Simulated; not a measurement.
**Settings compared: KCrS2**

The command:

```bash
dft run input.yaml --threads 1 --pin off --max-ram 2560MiB --backend cpu --events-out ev --progress --plain --runs-dir out
```

The input file (plane waves):

```yaml
crystal:
  lattice:
    - [3.672006, 0.0, 0.0]
    - [-1.836003, 3.180051, 0.0]
    - [0.0, -2.12003, 7.158615]
  atoms:
    - { symbol: S, position: [0.276, 0.552, 0.828] }
    - { symbol: S, position: [0.724, 0.448, 0.172] }
    - { symbol: K, position: [0.5, 1.0, 0.5] }
    - { symbol: Cr, position: [0.0, 0.0, 0.0] }
  symmetry: { tolerance: 0.0003 }
kpoints:
  mp_grid: { grid: [6, 6, 6], shift: [0, 0, 0] }
magnetization:
  spin_polarized: false
scf:
  occupations: { method: fermi_dirac }
hamiltonian:
  pseudopotentials: { kind: paw }
  xc: pbe
basis:
  ecutwfc: 420
output:
  forces: true
  stress: true
  eigenvalues: true
relax:
  max_steps: 40
  cell: {}
```

Origin of the cell: a database entry, scaled a little.

The smearing width isn't typed, so it takes its default of 0.1 eV.

Output of this run (shortened):

```
Pseudopotentials: kind: paw
Pseudopotential: S, paw, valence charge 6, recommended cutoff 420 eV (normal), S.paw
Pseudopotential: K, paw, valence charge 9, recommended cutoff 420 eV (normal), K.paw
Pseudopotential: Cr, paw, valence charge 14, recommended cutoff 420 eV (normal), Cr.paw
Functional definition: PBE
  exchange = pbe_x(kappa = kappa, mu = beta*pi^2/3)
  correlation = pbe_c(beta = beta)
Crystal: 4 atoms, lattice volume = 83.592 Å³
Basis set: ecut = 420 eV, 1655 PW (Γ), exchange–correlation on 50×50×100 points (8 copies of the dense FFT grid, shifted against one another)
Bands: 22, of which v1, the nominal top of the filled ones, is band 18 counted from 1 (17 counted from 0)
Symmetry: 12 space group operations
Space group: R-3m (ITA 166), of the structure as read, at distance tolerance 1.3e-3 Å
[… 7 lines left out …]
Initial density: superposition of atomic densities (neutral atoms: chi_scale 0, normalization atom), corrected by the library's trained network
Functional: x = pbe(κ = 0.804, μ = 0.219515), c = pbe(β = 0.066725)
SCF iter   1: F=—  HF=-6722.109547 eV  Δρ=2.17e-3  dr2=5.29e-3
SCF iter   2: F=—  HF=-6722.111035 eV  Δρ=7.83e-4  dr2=3.67e-4
SCF iter   3: F=—  HF=-6722.111047 eV  Δρ=5.26e-4  dr2=2.28e-4
SCF iter   4: F=—  HF=-6722.110988 eV  Δρ=2.23e-4  dr2=1.98e-5
SCF iter   5: F=—  HF=-6722.110921 eV  Δρ=8.49e-5  dr2=4.58e-6
SCF iter   6: F=—  HF=-6722.110921 eV  Δρ=1.89e-5  dr2=1.62e-7
SCF iter   7: F=-6722.110921 eV  HF=-6722.110921 eV  Δρ=4.13e-6  dr2=1.74e-8
relax step   1: F+E_penalty+E_count = -6722.110921 eV  Δ(F+E_penalty+E_count) = +0.000e0 eV  max|allowed force component| = 1.184e-1 eV/Å  Δτ_max = 0.0000 Å  P = -4.536 GPa  Ω = 83.592 Å³  (7 […]
relax step   2: F+E_penalty+E_count = -6722.216024 eV  Δ(F+E_penalty+E_count) = -1.051e-1 eV  max|allowed force component| = 2.302e-1 eV/Å  Δτ_max = 0.0440 Å  P = -1.532 GPa  Ω = 78.175 Å³  e […]
relax step   3: F+E_penalty+E_count = -6722.223317 eV  Δ(F+E_penalty+E_count) = -7.293e-3 eV  max|allowed force component| = 2.031e-1 eV/Å  Δτ_max = 0.0255 Å  P = +0.788 GPa  Ω = 76.334 Å³  e […]
relax step   4: F+E_penalty+E_count = -6722.227159 eV  Δ(F+E_penalty+E_count) = -3.842e-3 eV  max|allowed force component| = 1.340e-2 eV/Å  Δτ_max = 0.0156 Å  P = -0.006 GPa  Ω = 76.727 Å³  e […]
relax step   5: F+E_penalty+E_count = -6722.227175 eV  Δ(F+E_penalty+E_count) = -1.569e-5 eV  max|allowed force component| = 1.820e-3 eV/Å  Δτ_max = 0.0015 Å  P = +0.005 GPa  Ω = 76.753 Å³  e […]
relax step   6: F+E_penalty+E_count = -6722.226626 eV  Δ(F+E_penalty+E_count) = +5.487e-4 eV  max|allowed force component| = 2.115e-3 eV/Å  Δτ_max = 0.0000 Å  P = +0.008 GPa  Ω = 76.753 Å³  stress off target by 9.20e-3 GPa […]
SCF 6 converged in 7 iterations: F = -6722.226626 eV  dr2 = 8.65e-12
basis re-selected at this cell: Δ(F+E_penalty+E_count) = +5.487e-4 eV, ΔP = +0.002 GPa vs the last step (what re-selecting the basis moved, of the pressure what is left beyond the Pulay corre […]
SCF converged after 7 iterations
Free energy (F): -6722.226626 eV
Harris-Foulkes:  -6722.226626 eV  (|F-HF|=4.55e-12)
Internal energy: -6722.030520 eV  (E = F + TS)
E sigma→0 (E₀):  -6722.128573 eV
Entropy (-TS):   -0.196106 eV (-49.026 meV/atom)
Fermi energy:    9.098904 eV
--- Per-component energies (eV) ---
  E_band       = -332.853999
  E_kinetic    = 812.584962
  E_local      = -2985.609395  (includes V_loc(G=0)·N_el)
  E_nonlocal   = 148.771785
  E_hartree    = 1244.008161
  E_xc         = -469.875539
  E_vxc        = -519.090358  (∫ρ·V_xc dr)
  E_paw        = -3177.279763  (= ΣΔE_a)
  E_vpaw       = -277.527648  (= ΣTr[D̂ρ^β])
  E_aug_tail   = 0.000370  (compensation charges beyond the density's cutoff)
  E_ewald      = -2294.631101
  E_smearing   = -0.196106  (= −TS)
  Σ components = -6722.226626   (vs F -6722.226626, Δ=0.00e0)
--- Forces (eV/Å), atoms counted from 1 ---
  atom   1  S      0.000000    -0.000000    -0.002115
  atom   2  S     -0.000000     0.000000     0.002115
  atom   3  K      0.000000     0.000000     0.000000
  atom   4  Cr     0.000000    -0.000000     0.000000
  max |Σ_I F_I| component: 1.16e-18 eV/Å
--- Stress (GPa, compression-positive) ---
        0.009196       0.000000      -0.000000
        0.000000       0.009196      -0.000000
        0.000000      -0.000000       0.004427
  P = ⅓ Tr σ = 0.0076 GPa (0.076 kbar)
--- Relaxed structure (5 steps of the walk, 5 accepted, 1 SCFs on fresh bases) ---
  F+E_penalty+E_count = -6722.226626 eV   max|allowed force component| = 2.115e-3 eV/Å   (the final SCF, on the basis selected at the relaxed cell)
  cell:  # Å, volume = 76.7530 Å³
    - [3.523094, 0.0, 0.0]
    - [-1.761547, 3.051089, -8.524e-7]
    - [0.0, -2.034057, 7.140292]
  atoms:
    - { symbol: S, position: [0.274484, 0.548968, 0.823452] }
    - { symbol: S, position: [0.725516, 0.451032, 0.176548] }
    - { symbol: K, position: [0.5, 1.0, 0.500000] }
    - { symbol: Cr, position: [0.0, 0.0, 0.0] }
```

The same input was run again with these changes:

1. `magnetization` { spin_polarized: false } → { spin_polarized: true } (starts: random); typed moments: S1 -2, S2 0.5, K3 -4, Cr4 -2
2. `kpoints.mp_grid.grid` [6, 6, 6] → [8, 8, 8]; `basis.ecutrho_ratio` default → 12
3. `scf.mixing.algorithm` default → broyden; `scf.mixing.beta` default → 0.1; `crystal.symmetry` { tolerance: 0.0003 } → { detect: false }
4. `scf.n_extra_bands` default → 0; `scf.occupations` { method: fermi_dirac } → { method: fermi_dirac, width: 0.3 }; `scf.max_iter` default → 50

```
 run            end  SCF iterations  volume (Å³/atom)  max force component (eV/Å)  moment (μB)  ΔE(σ→0) (meV/atom)
base      converged              39             19.19                       0.002            –                   0
   1      converged              35             20.63                       0.001         3.00             -331.90
   2      converged              39             19.18                       0.002            –               -0.02
   3      converged              54             19.19                       0.000            –                0.00
   4  input refused               0                 –                           –            –                   –
```

Energies are compared only where functional, datasets, charge and starting cell are the same.


Caveats of the base run: no spin polarisation, so a magnetic state may lie lower; the k mesh is coarse if the cell is a metal; the relaxation held the start's symmetry, so the end may be a saddle point.

Run 1: one start, so the magnetic state may not be the lowest; typed moments were cut to what the open shells hold.
Run 3: the displaced walk ended near the symmetry of the start; the program displaced the start to leave a saddle point.

The base run took 42 s on 1 thread of Arm Neoverse N1 (shared host), peak memory 0.4 GiB, from the program's own first density.
